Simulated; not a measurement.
# Levels of theory for RuP₂ (Pnnm)

All numbers come from a plane-wave code. (Simulation; no magnetic order is allowed.)

The cell is a 6-atom cell of RuP₂ (Pnnm) from a materials database; cell and atoms were relaxed with r2SCAN. It is orthorhombic, Pnnm (No. 58); a = 5.117 Å, b = 5.902 Å, c = 2.896 Å in the conventional setting, 14.58 Å³ an atom. P has 1 P at 2.24 Å and 3 Ru at 2.36–2.37 Å; Ru has 6 P at 2.36–2.37 Å.

```
P Ru
1.0
     5.11675    0.00000    0.00000
     0.00000    5.90234    0.00000
     0.00000    0.00000    2.89608
P Ru
4 2
Direct
  0.33716 0.87354 0.50000
  0.66284 0.12646 0.50000
  0.16284 0.37354 0.00000
  0.83716 0.62646 0.00000
  0.50000 0.50000 0.50000
  0.00000 0.00000 0.00000
```

Relaxed lattice by functional, symmetry kept:
```csv
functional,k mesh,a (Å),b (Å),c (Å),volume (Å³/atom)
PBE,4×4×8,5.142,5.922,2.899,14.71
r2SCAN,4×4×8,5.117,5.902,2.896,14.58
PBEsol,4×4×8,5.104,5.869,2.862,14.28
LDA,4×4×8,5.078,5.839,2.850,14.08
```

Band edges at fixed r2SCAN geometry:
```tsv
level	k mesh	gap (eV)	kind	edges	least direct gap (eV)
LDA	6×4×8	0.45	indirect	S–R (0.28) → Γ–Z (0.44)	0.93
PBE+SOC	6×4×8	0.49	indirect	T → Γ–Z (0.44)	0.95
r2SCAN	6×4×8	0.62	indirect	S–R (0.28) → Γ–Z (0.44)	1.13
HSE06	4×4×6	1.06	indirect	S–R (0.28) → Γ–Z (0.44)	1.79
DDH-PBE0	4×4×6	0.71	indirect	S–R (0.28) → Γ–Z (0.44)	1.25
PBE0	4×4×6	1.73	indirect	T → Γ–Z (0.44)	2.49
r2SCAN0	4×4×6	1.83	indirect	S–R (0.28) → Γ–Z (0.44)	2.63
```
PBE+SOC: smearing of 0.02 eV; the others have fixed occupations.
Wave cutoffs: 420 eV, 500 eV (r2SCAN, r2SCAN0).
Points off the special ones are mesh points or PBE's searched band edges, reused at the other levels. PBE's own run along the path (0.50 eV) came before the search for the edges and missed one, so it isn't listed.

With HSE06 the valence top lies at S–R (0.28 of the way from S) and the conduction bottom at Γ–Z (0.44 of the way from Γ), 1.06 eV higher; the smallest vertical gap, at k = (0, 1/4, 1/4), is 1.79 eV.

Among these functionals the gap stays indirect.

r2SCAN (ground state on 4×4×8): The electronic dielectric tensor ε∞ is 18.11, 19.02 and 15.06 along x, y and z. Born charges, averaged over directions: P +2.92, Ru -5.84 e. PBE (ground state on 4×4×8): ε∞: 20.28, 21.92 and 16.51 along x, y and z. Born charges, averaged over directions: P +3.01, Ru -6.03 e.

On the PBEsol cell (a = 5.104 Å, b = 5.869 Å, c = 2.862 Å), with PBEsol: All optical modes at Γ are real, from 191 to 510 cm⁻¹ without the longitudinal term; this says nothing of other wave vectors. The long-range field leaves the highest mode where it is. By the program's warning the force constants, and with them frequencies and ε⁰, aren't converged on this mesh. The clamped-ion dielectric constant comes out as 20.15, 21.73 and 16.21 along x, y and z. With the ions relaxed, ε⁰ is 30.3, 29.8 and 34.5 along x, y and z. Born charges, averaged over directions: P +3.07, Ru -6.14 e.

Only the levels marked +SOC include spin-orbit coupling.

Coordinates of k points refer to the reciprocal vectors of the primitive cell of the runs.

The meshes of the hybrids are coarse, so their gaps aren't converged to the digits shown.

Timing: 15 timed runs behind this took 3.6 s to 2.9 min of wall time each (median 28 s), on 2 threads of AMD EPYC 7R13 (Zen 3), plus one NVIDIA H100 GPU for 5 of the runs. Among them: LDA single point (6 atoms), 3.6 s on 2 threads; r2SCAN single point (6 atoms), 10 s on 2 threads; LDA relaxation (6 atoms), 15 s on 2 threads; r2SCAN relaxation (6 atoms), 28 s on 2 threads; r2SCAN0 single point (6 atoms), 63 s on one NVIDIA H100 GPU, with 2 threads; PBEsol phonon run, 2.1 min on 2 threads. The times give a sense of scale, and aren't a controlled comparison. The hosts were shared with other jobs. The program was a development build.
